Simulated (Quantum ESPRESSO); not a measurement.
# KBr (Fm-3m) in Quantum ESPRESSO: notebook

Runs on KBr. Level: LDA. Tasks: single point, equation of state.

All numbers are computed with Quantum ESPRESSO 7.5; they aren't measurements. Logs are shortened: lines on timing, memory, paths and dates and some standing lists are left out, and cuts for length are marked.

## (1) Starting point

The structure is cubic, space group Fm-3m (No. 225). Conventional cell: a = 6.600 Å, b = 6.600 Å, c = 6.600 Å, α = 90.00°, β = 90.00°, γ = 90.00°. Br (site symmetry m-3m) is surrounded by 6 K at 3.30 Å. Around K (site symmetry m-3m) lie 6 Br at 3.30 Å.

## (2) Single point, LDA, 33.78 Å³/atom

pw.in reads:

```
&CONTROL
  calculation = 'scf'
  prefix = 'pwscf'
  outdir = './tmp'
  pseudo_dir = './pseudo'
  tprnfor = .true.
  tstress = .true.
  disk_io = 'nowf'
/
&SYSTEM
  ibrav = 0
  nat = 2
  ntyp = 2
  ecutwfc = 72
  nbnd = 14
  occupations = 'smearing'
  smearing = 'fd'
  degauss = 0.00367493
/
&ELECTRONS
  conv_thr = 4d-10
  electron_maxstep = 120
  mixing_beta = 0.5
/
ATOMIC_SPECIES
Br    79.9040 Br.upf
K     39.0983 K.upf
CELL_PARAMETERS angstrom
   0.0000000000    3.2326341588    3.2326341588
   3.2326341588    0.0000000000    3.2326341588
   3.2326341588    3.2326341588    0.0000000000
ATOMIC_POSITIONS crystal
Br     0.5000000000    0.5000000000    0.5000000000
K      0.0000000000    0.0000000000    0.0000000000
K_POINTS automatic
7 7 7 0 0 0
```

Potentials or basis: PseudoDojo 0.4.1 SR LDA standard.

Started as:

```bash
OMP_NUM_THREADS=1 pw.x -in pw.in > pw.out
```

pw.out:

```text
This program is part of the open-source Quantum ESPRESSO suite
     for quantum simulation of materials; please cite
         "P. Giannozzi et al., J. Phys.:Condens. Matter 21 395502 (2009);
         "P. Giannozzi et al., J. Phys.:Condens. Matter 29 465901 (2017);
         "P. Giannozzi et al., J. Chem. Phys. 152 154105 (2020);
     in publications or presentations arising from this work. More details at

     Message from routine setup:
     using ibrav=0 with symmetry is DISCOURAGED, use correct ibrav instead

     G-vector sticks info
     --------------------
     sticks:   dense  smooth     PW     G-vecs:    dense   smooth      PW
     Sum        1483    1483    433                37509    37509    5817

     Using Slab Decomposition

     bravais-lattice index     =            0
     lattice parameter (alat)  =       8.6391  a.u.
     unit-cell volume          =     455.9280 (a.u.)^3
     number of atoms/cell      =            2
     number of atomic types    =            2
     number of electrons       =        16.00
     number of Kohn-Sham states=           14
     kinetic-energy cutoff     =      72.0000  Ry
     charge density cutoff     =     288.0000  Ry
     scf convergence threshold =      4.0E-10
     mixing beta               =       0.5000
     number of iterations used =            8  plain     mixing
     Exchange-correlation= SLA  PW   NOGX NOGC
                           (   1   4   0   0   0   0   0)

     celldm(1)=   8.639138  celldm(2)=   0.000000  celldm(3)=   0.000000
     celldm(4)=   0.000000  celldm(5)=   0.000000  celldm(6)=   0.000000

     crystal axes: (cart. coord. in units of alat)
               a(1) = (   0.000000   0.707107   0.707107 )
               a(2) = (   0.707107   0.000000   0.707107 )
               a(3) = (   0.707107   0.707107   0.000000 )

     reciprocal axes: (cart. coord. in units 2 pi/alat)
               b(1) = ( -0.707107  0.707107  0.707107 )
               b(2) = (  0.707107 -0.707107  0.707107 )
               b(3) = (  0.707107  0.707107 -0.707107 )

     PseudoPot. # 1 for Br read from file:
     Br.upf
     Pseudo is Norm-conserving + core correction, Zval =  7.0
     Generated using ONCVPSP code by D. R. Hamann
     Using radial grid of 1084 points,  6 beta functions with:
                l(1) =   0
                l(2) =   0
                l(3) =   1
                l(4) =   1
                l(5) =   2
                l(6) =   2

     PseudoPot. # 2 for K  read from file:
     K.upf
     Pseudo is Norm-conserving + core correction, Zval =  9.0
     Generated using ONCVPSP code by D. R. Hamann
     Using radial grid of 2170 points,  6 beta functions with:
                l(1) =   0
                l(2) =   0
                l(3) =   1
                l(4) =   1
                l(5) =   2
                l(6) =   2

     atomic species   valence    mass     pseudopotential
     Br                7.00    79.90400     Br( 1.00)
     K                 9.00    39.09830     K ( 1.00)

     48 Sym. Ops., with inversion, found

   Cartesian axes

     site n.     atom                  positions (alat units)
         1        Br     tau(   1) = (   0.7071068   0.7071068   0.7071068  )
         2        K      tau(   2) = (   0.0000000   0.0000000   0.0000000  )

     number of k points=    20  Fermi-Dirac smearing, width (Ry)=  0.0037
                       cart. coord. in units 2pi/alat
        k(    1) = (   0.0000000   0.0000000   0.0000000), wk =   0.0058309
        k(    2) = (   0.1010153   0.1010153  -0.1010153), wk =   0.0466472
        k(    3) = (   0.2020305   0.2020305  -0.2020305), wk =   0.0466472
        k(    4) = (   0.3030458   0.3030458  -0.3030458), wk =   0.0466472
        k(    5) = (   0.2020305  -0.0000000   0.0000000), wk =   0.0349854
        k(    6) = (   0.3030458   0.1010153  -0.1010153), wk =   0.1399417
        k(    7) = (   0.4040610   0.2020305  -0.2020305), wk =   0.1399417
        k(    8) = (  -0.2020305  -0.4040610   0.4040610), wk =   0.1399417
        k(    9) = (  -0.1010153  -0.3030458   0.3030458), wk =   0.1399417
        k(   10) = (  -0.0000000  -0.2020305   0.2020305), wk =   0.0699708
        k(   11) = (   0.4040610  -0.0000000   0.0000000), wk =   0.0349854
        k(   12) = (   0.5050763   0.1010153  -0.1010153), wk =   0.1399417
        k(   13) = (  -0.1010153  -0.5050763   0.5050763), wk =   0.1399417
        k(   14) = (   0.0000000  -0.4040610   0.4040610), wk =   0.0699708
        k(   15) = (   0.6060915  -0.0000000   0.0000000), wk =   0.0349854
        k(   16) = (  -0.0000000  -0.6060915   0.6060915), wk =   0.0699708
        k(   17) = (   0.4040610   0.2020305   0.0000000), wk =   0.1399417
        k(   18) = (  -0.2020305  -0.4040610   0.6060915), wk =   0.2798834
        k(   19) = (  -0.1010153  -0.5050763   0.7071068), wk =   0.1399417
        k(   20) = (   0.0000000  -0.4040610   0.6060915), wk =   0.1399417

     Dense  grid:    37509 G-vectors     FFT dimensions: (  48,  48,  48)

     Initial potential from superposition of free atoms

     starting charge      15.9839, renormalised to      16.0000
     Starting wfcs are    9 randomized atomic wfcs +    5 random wfcs

     Self-consistent Calculation

     iteration #  1     ecut=    72.00 Ry     beta= 0.50
     Davidson diagonalization with overlap
     ethr =  1.00E-02,  avg # of iterations =  7.2

     Threshold (ethr) on eigenvalues was too large:
     Diagonalizing with lowered threshold

     Davidson diagonalization with overlap
     ethr =  2.40E-04,  avg # of iterations =  5.2

     total energy              =     -91.65864583 Ry
     estimated scf accuracy    <       0.03700593 Ry

     iteration #  2     ecut=    72.00 Ry     beta= 0.50
     Davidson diagonalization with overlap
     ethr =  2.31E-04,  avg # of iterations =  2.4

     total energy              =     -91.66594511 Ry
     estimated scf accuracy    <       0.00183951 Ry

     iteration #  3     ecut=    72.00 Ry     beta= 0.50
     Davidson diagonalization with overlap
     ethr =  1.15E-05,  avg # of iterations =  8.0

     total energy              =     -91.66605252 Ry
     estimated scf accuracy    <       0.00041237 Ry

     iteration #  4     ecut=    72.00 Ry     beta= 0.50
     Davidson diagonalization with overlap
     ethr =  2.58E-06,  avg # of iterations =  3.1

     total energy              =     -91.66606853 Ry
     estimated scf accuracy    <       0.00000755 Ry

     iteration #  5     ecut=    72.00 Ry     beta= 0.50
     Davidson diagonalization with overlap
     ethr =  4.72E-08,  avg # of iterations =  2.6

     total energy              =     -91.66607139 Ry
     estimated scf accuracy    <       0.00000021 Ry

     iteration #  6     ecut=    72.00 Ry     beta= 0.50
     Davidson diagonalization with overlap
     ethr =  1.33E-09,  avg # of iterations =  3.7

     total energy              =     -91.66607129 Ry
     estimated scf accuracy    <       0.00000036 Ry

     iteration #  7     ecut=    72.00 Ry     beta= 0.50
     Davidson diagonalization with overlap
     ethr =  1.33E-09,  avg # of iterations =  2.0

     total energy              =     -91.66607138 Ry
     estimated scf accuracy    <          1.5E-09 Ry

     iteration #  8     ecut=    72.00 Ry     beta= 0.50
     Davidson diagonalization with overlap
     ethr =  9.62E-12,  avg # of iterations =  3.5

     total energy              =     -91.66607138 Ry
     estimated scf accuracy    <          1.4E-09 Ry

     iteration #  9     ecut=    72.00 Ry     beta= 0.50
     Davidson diagonalization with overlap
     ethr =  8.95E-12,  avg # of iterations =  2.0

     End of self-consistent calculation

          k = 0.0000 0.0000 0.0000 (  4693 PWs)   bands (ev):

   -26.0632 -11.1745  -9.7416  -9.7416  -9.7416   1.2739   1.2739   1.2739
     5.4704   8.6355   8.6355   8.6355   9.5499   9.5499

          k = 0.1010 0.1010-0.1010 (  4729 PWs)   bands (ev):

   -26.0616 -11.2112  -9.7430  -9.7430  -9.6894   0.9333   1.1908   1.1908
     6.0232   8.5073   8.8930   8.8930   9.8437   9.8437

          k = 0.2020 0.2020-0.2020 (  4711 PWs)   bands (ev):

   -26.0579 -11.2861  -9.7460  -9.7460  -9.5791   0.3352   1.0156   1.0156
     7.0468   8.6426   9.5988   9.5988  10.6237  10.6237

          k = 0.3030 0.3030-0.3030 (  4699 PWs)   bands (ev):

   -26.0550 -11.3402  -9.7484  -9.7484  -9.4958  -0.0529   0.8848   0.8848
     7.5881   9.2978  10.5929  10.5929  11.3526  11.3526

          k = 0.2020-0.0000 0.0000 (  4729 PWs)   bands (ev):

   -26.0611 -11.2105  -9.7510  -9.7510  -9.6769   0.8300   1.1969   1.1969
     6.1463   8.0951   9.1845   9.1845   9.7094  10.1356

          k = 0.3030 0.1010-0.1010 (  4715 PWs)   bands (ev):

   -26.0581 -11.2464  -9.7582  -9.7547  -9.6224   0.4470   1.0351   1.0773
     6.9798   7.9329   9.7811   9.8610  10.1745  10.7647

          k = 0.4041 0.2020-0.2020 (  4711 PWs)   bands (ev):

   -26.0549 -11.2882  -9.7616  -9.7592  -9.5602   0.1200   0.8448   0.9310
     7.6432   8.6458  10.4279  10.7462  10.9200  10.9732

          k =-0.2020-0.4041 0.4041 (  4696 PWs)   bands (ev):

   -26.0539 -11.3060  -9.7721  -9.7533  -9.5299   0.0166   0.7973   0.8636
     7.8719   9.1876  10.4764  10.7454  10.9227  11.8240

          k =-0.1010-0.3030 0.3030 (  4705 PWs)   bands (ev):

   -26.0559 -11.2889  -9.7741  -9.7449  -9.5561   0.1924   0.9159   0.9194
     7.5885   8.5897   9.8042  10.2712  10.6451  11.4701

          k =-0.0000-0.2020 0.2020 (  4727 PWs)   bands (ev):

   -26.0593 -11.2475  -9.7613  -9.7403  -9.6262   0.5767   1.0632   1.1035
     6.7100   8.2946   9.1179   9.6187  10.0996  10.4957

          k = 0.4041-0.0000 0.0000 (  4692 PWs)   bands (ev):

   -26.0563 -11.1985  -9.7722  -9.7722  -9.6761   0.3665   1.0552   1.0552
     7.2899   7.3299  10.1141  10.6010  10.6010  10.9606

          k = 0.5051 0.1010-0.1010 (  4707 PWs)   bands (ev):

   -26.0539 -11.1786  -9.7923  -9.7775  -9.6936   0.3016   0.8760   0.9677
     7.2714   8.1657  10.4993  10.5414  11.1725  11.4001

          k =-0.1010-0.5051 0.5051 (  4703 PWs)   bands (ev):

   -26.0526 -11.2027  -9.8222  -9.7702  -9.6378   0.3144   0.6321   0.8828
     7.7752   9.1494   9.8490  10.5634  11.1749  11.4439

          k = 0.0000-0.4041 0.4041 (  4710 PWs)   bands (ev):

   -26.0535 -11.2521  -9.8131  -9.7556  -9.5769   0.2151   0.7048   0.8617
     8.2465   8.7544   9.7927  10.4347  10.8032  12.3932

          k = 0.6061-0.0000 0.0000 (  4712 PWs)   bands (ev):

   -26.0526 -11.0858  -9.8318  -9.7894  -9.7894   0.3388   0.9665   0.9665
     6.8218   8.2490  10.5038  10.5726  11.4196  11.8974

          k =-0.0000-0.6061 0.6061 (  4706 PWs)   bands (ev):

   -26.0520 -11.0975  -9.8621  -9.7862  -9.7469   0.3997   0.7830   0.9284
     7.0594   8.7320  10.2333  10.7525  10.7926  11.8095

          k = 0.4041 0.2020 0.0000 (  4708 PWs)   bands (ev):

   -26.0554 -11.2424  -9.7847  -9.7581  -9.6112   0.2786   0.9275   0.9309
     7.7728   7.8145  10.2325  10.3736  10.8147  11.0870

          k =-0.2020-0.4041 0.6061 (  4694 PWs)   bands (ev):

   -26.0532 -11.2379  -9.7985  -9.7745  -9.5977   0.2212   0.7347   0.8444
     8.0712   8.6926   9.9025  10.7015  11.2002  11.6300

          k =-0.1010-0.5051 0.7071 (  4697 PWs)   bands (ev):

   -26.0524 -11.1437  -9.8296  -9.8037  -9.6899   0.3845   0.7956   0.8214
     7.4186   8.7912   9.7783  10.8375  11.0224  11.8460

          k = 0.0000-0.4041 0.6061 (  4707 PWs)   bands (ev):

   -26.0521 -11.1711  -9.8360  -9.8030  -9.6421   0.4885   0.5619   0.7851
     8.0790   8.8714   9.5669  10.2878  11.7086  11.7636

     the Fermi energy is     3.0291 ev

!    total energy              =     -91.66607138 Ry
     estimated scf accuracy    <          1.8E-10 Ry
     smearing contrib. (-TS)   =      -0.00000000 Ry
     internal energy E=F+TS    =     -91.66607138 Ry

     The total energy is F=E-TS. E is the sum of the following terms:
     one-electron contribution =     -27.30156190 Ry
     hartree contribution      =      18.51082433 Ry
     xc contribution           =     -22.85215193 Ry
     ewald contribution        =     -60.02318188 Ry

     convergence has been achieved in   9 iterations

     Forces acting on atoms (cartesian axes, Ry/au):

     atom    1 type  1   force =     0.00000000    0.00000000   -0.00000000
     atom    2 type  2   force =    -0.00000000    0.00000000   -0.00000000

     Total force =     0.000000     Total SCF correction =     0.000000

     Computing stress (Cartesian axis) and pressure

          total   stress  (Ry/bohr**3)                   (kbar)     P=       -8.15
  -0.00005539   0.00000000   0.00000000           -8.15        0.00        0.00
   0.00000000  -0.00005539   0.00000000            0.00       -8.15        0.00
   0.00000000   0.00000000  -0.00005539            0.00        0.00       -8.15

=------------------------------------------------------------------------------=
   JOB DONE.
=------------------------------------------------------------------------------=
```

Wall time 24 s (1 thread of Arm Neoverse V1, shared host); peak memory 0.08 GiB.

Results:

```yaml
Free_energy: -1247.1804 eV
Pressure: -0.8 GPa
Band_gap_on_the_k_mesh: 4.20 eV, direct
```

## (3) Single point, LDA, 34.50 Å³/atom

Edit pw.in of step 2 so:

```diff
@@ -28,5 +28,5 @@
 CELL_PARAMETERS angstrom
-   0.0000000000    3.2326341588    3.2326341588
-   3.2326341588    0.0000000000    3.2326341588
-   3.2326341588    3.2326341588    0.0000000000
+   0.0000000000    3.2553999381    3.2553999381
+   3.2553999381    0.0000000000    3.2553999381
+   3.2553999381    3.2553999381    0.0000000000
 ATOMIC_POSITIONS crystal
```

Potentials or basis: PseudoDojo 0.4.1 SR LDA standard.

Started as:

```bash
OMP_NUM_THREADS=1 pw.x -in pw.in > pw.out
```

Wall time 24 s (1 thread of Arm Neoverse V1, shared host); peak memory 0.08 GiB.

It converged, with:

- Free energy: -1247.1717 eV
- Pressure: -1.1 GPa
- Band gap on the k mesh: 4.14 eV, direct

## (4) Single point, LDA, 35.22 Å³/atom

Edit pw.in of step 3 so:

```diff
@@ -28,5 +28,5 @@
 CELL_PARAMETERS angstrom
-   0.0000000000    3.2553999381    3.2553999381
-   3.2553999381    0.0000000000    3.2553999381
-   3.2553999381    3.2553999381    0.0000000000
+   0.0000000000    3.2778516817    3.2778516817
+   3.2778516817    0.0000000000    3.2778516817
+   3.2778516817    3.2778516817    0.0000000000
 ATOMIC_POSITIONS crystal
```

Started as:

```bash
OMP_NUM_THREADS=1 pw.x -in pw.in > pw.out
```

Wall time 24 s (1 thread of Arm Neoverse V1, shared host); peak memory 0.08 GiB.

Results (log left out):

| Property | Result |
| --- | --- |
| Free energy | -1247.1603 eV |
| Pressure | -1.4 GPa |
| Band gap on the k mesh | 4.08 eV, direct |

## (5) Single point, LDA, 35.94 Å³/atom

Edit pw.in of step 4 so:

```diff
@@ -28,5 +28,5 @@
 CELL_PARAMETERS angstrom
-   0.0000000000    3.2778516817    3.2778516817
-   3.2778516817    0.0000000000    3.2778516817
-   3.2778516817    3.2778516817    0.0000000000
+   0.0000000000    3.3000000000    3.3000000000
+   3.3000000000    0.0000000000    3.3000000000
+   3.3000000000    3.3000000000    0.0000000000
 ATOMIC_POSITIONS crystal
```

Started as:

```bash
OMP_NUM_THREADS=1 pw.x -in pw.in > pw.out
```

Wall time 24 s (1 thread of Arm Neoverse V1, shared host); peak memory 0.08 GiB.

The run converged. Its results:

```
Free energy            : -1247.1465 eV
Pressure               : -1.7 GPa
Band gap on the k mesh : 4.03 eV, direct
```

## (6) Single point, LDA, 36.66 Å³/atom

Edit pw.in of step 5 so:

```diff
@@ -28,5 +28,5 @@
 CELL_PARAMETERS angstrom
-   0.0000000000    3.3000000000    3.3000000000
-   3.3000000000    0.0000000000    3.3000000000
-   3.3000000000    3.3000000000    0.0000000000
+   0.0000000000    3.3218549415    3.3218549415
+   3.3218549415    0.0000000000    3.3218549415
+   3.3218549415    3.3218549415    0.0000000000
 ATOMIC_POSITIONS crystal
```

Potentials or basis: PseudoDojo 0.4.1 SR LDA standard.

Started as:

```bash
OMP_NUM_THREADS=1 pw.x -in pw.in > pw.out
```

It took 25 s on 1 thread of Arm Neoverse V1, shared host; peak memory 0.09 GiB.

It converged, with:

```yaml
Free_energy: -1247.1307 eV
Pressure: -1.9 GPa
Band_gap_on_the_k_mesh: 3.98 eV, direct
```

## (7) Single point, LDA, 37.37 Å³/atom

Edit pw.in of step 6 so:

```diff
@@ -28,5 +28,5 @@
 CELL_PARAMETERS angstrom
-   0.0000000000    3.3218549415    3.3218549415
-   3.3218549415    0.0000000000    3.3218549415
-   3.3218549415    3.3218549415    0.0000000000
+   0.0000000000    3.3434260326    3.3434260326
+   3.3434260326    0.0000000000    3.3434260326
+   3.3434260326    3.3434260326    0.0000000000
 ATOMIC_POSITIONS crystal
```

Started as:

```bash
OMP_NUM_THREADS=1 pw.x -in pw.in > pw.out
```

It took 24 s on 1 thread of Arm Neoverse V1, shared host; peak memory 0.09 GiB.

Results (log left out):

| Item | Value |
| --- | --- |
| Free energy | -1247.1131 eV |
| Pressure | -2.1 GPa |
| Band gap on the k mesh | 3.93 eV, direct |

Caveat: an odd mesh through Γ misses points on the zone boundary, where band edges often lie.

## (8) Single point, LDA, 38.09 Å³/atom

Edit pw.in of step 7 so:

```diff
@@ -28,5 +28,5 @@
 CELL_PARAMETERS angstrom
-   0.0000000000    3.3434260326    3.3434260326
-   3.3434260326    0.0000000000    3.3434260326
-   3.3434260326    3.3434260326    0.0000000000
+   0.0000000000    3.3647223140    3.3647223140
+   3.3647223140    0.0000000000    3.3647223140
+   3.3647223140    3.3647223140    0.0000000000
 ATOMIC_POSITIONS crystal
```

Started as:

```bash
OMP_NUM_THREADS=1 pw.x -in pw.in > pw.out
```

Run time: 24 s. Hardware: 1 thread of Arm Neoverse V1, shared host; peak memory 0.09 GiB.

It converged, with:

- Free energy: -1247.0939 eV
- Pressure: -2.2 GPa
- Band gap on the k mesh: 3.89 eV, direct

Caveat: an odd mesh through Γ misses points on the zone boundary, where band edges often lie.

## (9) Equation of state, LDA

Potentials or basis: PseudoDojo 0.4.1 SR LDA standard.

No new run: the results of the series are fitted here.

What came out:

```
Equilibrium volume : 32.31 Å³/atom (rough: see the caveat)
Bulk modulus       : 20 GPa (rough)
```

Energy against volume, from the lowest point:
```tsv
volume (Å³/atom)	energy (meV/atom)
33.781	0.00
34.500	4.36
35.218	10.08
35.937	16.97
36.656	24.88
37.374	33.69
38.093	43.27
```

Caveat: the minimum lies near or beyond the end of the volumes run.
